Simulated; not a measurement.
Relaxed structure of GeH4 on the (100) surface of ZnS, one molecule per 47.3 Å² (the molecule's atoms stand last):

```yaml
crystal:
  lattice:
    - [7.58789, 0.00000, 0.00000]
    - [0.00000, 6.23549, 0.00000]
    - [0.00000, 0.00000, 24.71717]
  atoms:
    - { symbol: Zn, position: [0.50000, 0.99439, 0.32366] }
    - { symbol: Zn, position: [0.00000, 0.99439, 0.32366] }
    - { symbol: S, position: [0.50000, 0.62061, 0.32366] }
    - { symbol: S, position: [0.00000, 0.62061, 0.32366] }
    - { symbol: Zn, position: [0.75000, 0.49439, 0.36797] }
    - { symbol: Zn, position: [0.25000, 0.49439, 0.36797] }
    - { symbol: S, position: [0.75000, 0.12061, 0.36797] }
    - { symbol: S, position: [0.25000, 0.12061, 0.36797] }
    - { symbol: Zn, position: [0.74951, 0.99006, 0.46052] }
    - { symbol: Zn, position: [0.24962, 0.99047, 0.46039] }
    - { symbol: S, position: [0.75024, 0.61296, 0.45953] }
    - { symbol: S, position: [0.24974, 0.61309, 0.45908] }
    - { symbol: Zn, position: [0.99968, 0.44285, 0.48781] }
    - { symbol: Zn, position: [0.49978, 0.43658, 0.48211] }
    - { symbol: S, position: [0.99953, 0.09345, 0.50620] }
    - { symbol: S, position: [0.49948, 0.09516, 0.50656] }
    - { symbol: Ge, position: [0.15258, 0.60668, 0.60605] }
    - { symbol: H, position: [0.24004, 0.82310, 0.59467] }
    - { symbol: H, position: [0.99438, 0.58074, 0.56634] }
    - { symbol: H, position: [0.07650, 0.59553, 0.66355] }
    - { symbol: H, position: [0.28019, 0.41983, 0.59600] }
```

Method: DFT PBE+D3(BJ), scalar-relativistic, plane waves, PAW. Settings: cutoff 420 eV, Γ-centred mesh 2×3×1 on the computed 21-atom cell, Gaussian smearing of 0.05 eV; no spin polarisation. A dipole correction removes the field between periodic images along c.

The slab and the molecular layer are also computed alone at these places.

Problem. How does the adsorption energy per molecule split into interaction and deformation?

Solution. E_ads = -0.369 eV: interaction of the rigid parts -0.396 eV, deformation of the slab +0.027 eV, deformation of the molecule with its lateral interactions 0.000 eV.

Problem. How much charge moves across the plane at z = 13.26 Å, midway between slab and molecule?

Solution. About 0.03 electrons a cell move down to the slab; half the integral of |Δρ| is 0.15 e.

Wall-clock times, where recorded: PBE+D3(BJ) single point (3 runs, 5 to 21 atoms), 1.8 to 9.8 s each; PBE+D3(BJ) cell relaxation (4 atoms), 30 s; PBE+D3(BJ) relaxation (5 runs, 5 to 21 atoms), 13 s to 4.5 min each. They ran on 4 threads of various Arm Neoverse and Intel Xeon processors. Launch command of the longest: `dft run input.yaml --threads 4 --pin off --max-ram 10240MiB --backend cpu --events-out ev --progress --plain --runs-dir out`. Each time covers all that its run computed. The hosts were shared, and the program was a development build.
